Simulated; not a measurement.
# AlAgS$_{2}$ under strains and displacements

The calculation used DFT PBE, scalar-relativistic, plane waves, PAW.

Plane waves to 420 eV, a k mesh through Γ of 9×9×4 on the computed 4-atom cell and Gaussian smearing (0.02 eV); no spin polarisation.

Reference cell:

```xyz
4
Lattice="3.5000 0.0000 0.0000 -1.7500 3.0311 0.0000 0.0000 0.0000 6.8400" Properties=species:S:1:pos:R:3 pbc="T T T"
Al    0.0000    0.0000    0.0000
Ag    0.0000    2.0207    3.7278
S     0.0000    2.0207    1.2722
S     1.7500    1.0104    5.5678
```

Each variant moves atoms of this cell by the vectors given, if any (Å), and then applies a symmetric strain (tensor components, Cartesian axes). The reference cell isn't relaxed at this level. Energies are per atom at zero smearing, counted from the lowest variant. Pressure is positive in compression.

1. strain (xx yy zz yz xz xy, %) 3.98 3.19 1.94 -2.00 -1.69 0.61; moves: Al1 (-0.172, -0.077, -0.018); Ag2 (0.309, -0.007, 0.221); S3 (-0.051, -0.031, -0.214); S4 (-0.086, 0.115, 0.011)
2. no strain; moves: S4 (-0.012, 0.138, 0.058)
3. strain (xx yy zz yz xz xy, %) 0.73 -0.65 0.97 0.14 0.27 -0.41; moves: Al1 (-0.062, 0.009, -0.003); Ag2 (0.043, 0.052, 0.050); S3 (0.001, -0.034, -0.027); S4 (0.018, -0.027, -0.020)
4. no strain; moves: Al1 (-0.076, -0.046, -0.013)
5. strain (xx yy zz yz xz xy, %) 4.14 4.14 1.14 0.00 0.00 0.00; moves: Al1 (0.000, 0.000, -0.021); Ag2 (0.000, 0.000, -0.014); S3 (0.000, 0.000, -0.017); S4 (0.000, 0.000, 0.052)
6. strain (xx yy zz yz xz xy, %) 3.90 3.28 -2.41 3.52 0.19 0.14; moves: Al1 (-0.121, 0.207, 0.036); Ag2 (-0.175, -0.059, -0.050); S3 (0.232, -0.151, -0.184); S4 (0.064, 0.003, 0.198)
7. strain (xx yy zz yz xz xy, %) 2.13 2.13 3.63 0.00 0.00 0.00; moves: Al1 (0.000, 0.000, 0.010); Ag2 (0.000, 0.000, -0.099); S3 (0.000, 0.000, 0.026); S4 (0.000, 0.000, 0.062)

```json
{"result": "A", "ΔE (meV/atom)": "0.0", "P (GPa)": "2.79", "largest force (eV/Å)": "1.01", "gap on mesh (eV)": "1.59"}
{"result": "B", "ΔE (meV/atom)": "21.8", "P (GPa)": "4.60", "largest force (eV/Å)": "1.95", "gap on mesh (eV)": "1.62"}
{"result": "C", "ΔE (meV/atom)": "371.3", "P (GPa)": "10.84", "largest force (eV/Å)": "4.86", "gap on mesh (eV)": "1.35"}
{"result": "D", "ΔE (meV/atom)": "160.2", "P (GPa)": "3.59", "largest force (eV/Å)": "2.03", "gap on mesh (eV)": "1.08"}
{"result": "E", "ΔE (meV/atom)": "13.5", "P (GPa)": "-2.81", "largest force (eV/Å)": "1.20", "gap on mesh (eV)": "1.55"}
{"result": "F", "ΔE (meV/atom)": "2.8", "P (GPa)": "-2.18", "largest force (eV/Å)": "1.02", "gap on mesh (eV)": "1.41"}
{"result": "G", "ΔE (meV/atom)": "1.3", "P (GPa)": "3.63", "largest force (eV/Å)": "1.35", "gap on mesh (eV)": "1.73"}
```

Problem. Which variant gave which result?

Solution. A is 3, B is 2, C is 6, D is 1, E is 5, F is 7, G is 4.

An odd mesh misses points on the zone edge, so a gap read on it can be too wide.

Timing: 7 timed runs behind this (PBE single point; inputs of 4 atoms) needed 11 to 43 s of wall time each (median 37 s), on one thread (processor not recorded). The program was a development build.
